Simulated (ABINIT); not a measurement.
Li3BrO:

```
Br O Li
1.0
     4.05600    0.00000    0.00000
     0.00000    4.05600    0.00000
     0.00000    0.00000    4.05600
Br O Li
1 1 3
Cartesian
  2.0280 2.0280 2.0280
  0.0000 0.0000 0.0000
  0.0000 0.0000 2.0280
  0.0000 2.0280 0.0000
  2.0280 0.0000 0.0000
```

| Quantity | Value |
| --- | --- |
| Program | ABINIT 10.8.3 (patched build) |
| Task | single point |
| Functional | PBE |
| Potentials or basis | JTH PAW PBE v2.0 |
| Cutoff | 626 eV |
| k mesh | 7 × 7 × 7 |
| Occupations | fermi-dirac, width 0.05 eV |
| Spin | no spin polarisation |

On this cell: pressure -2.5 GPa; largest force zero by symmetry; band gap on the k mesh 4.09 eV, indirect (least direct gap 4.46 eV).

The same run follows on a disturbed copy (atoms moved at random, drawn with an rms of 0.05 Å):

```
CELL_PARAMETERS angstrom
4.05600 0.00000 0.00000
0.00000 4.05600 0.00000
0.00000 0.00000 4.05600
ATOMIC_POSITIONS crystal
Br 0.50730 0.49985 0.49202
O 0.00488 0.98785 0.98811
Li 0.98707 0.00549 0.50439
Li 0.00367 0.49454 0.99794
Li 0.50519 0.99767 0.99941
```

Q: What changes?

A: The energy moves by +3.3 meV/atom; pressure -2.4 GPa; largest force 0.315 eV/Å; band gap on the k mesh 4.09 eV, indirect (least direct gap 4.45 eV).

Forces in eV/Å, atoms in the order of the input:
```
Br  -0.021 -0.093 -0.022
O   -0.057  0.237  0.200
Li   0.123 -0.104 -0.132
Li   0.024  0.018 -0.019
Li  -0.069 -0.057 -0.028
```

Stress tensor (GPa, compression positive):
```
-2.50  0.03  0.00
 0.03 -2.50 -0.01
 0.00 -0.01 -2.29
```

Caveats: an odd mesh through Γ misses points on the zone boundary, where band edges often lie.

Run times: of two timed runs behind this (PBE single point; inputs of 5 atoms), the shorter took 29 s of wall time and the longer 3.6 min, on one thread of Arm Neoverse V1. Launch command: `abinit run.abi > log 2>&1`. The hosts were shared with other jobs, which can slow a run.
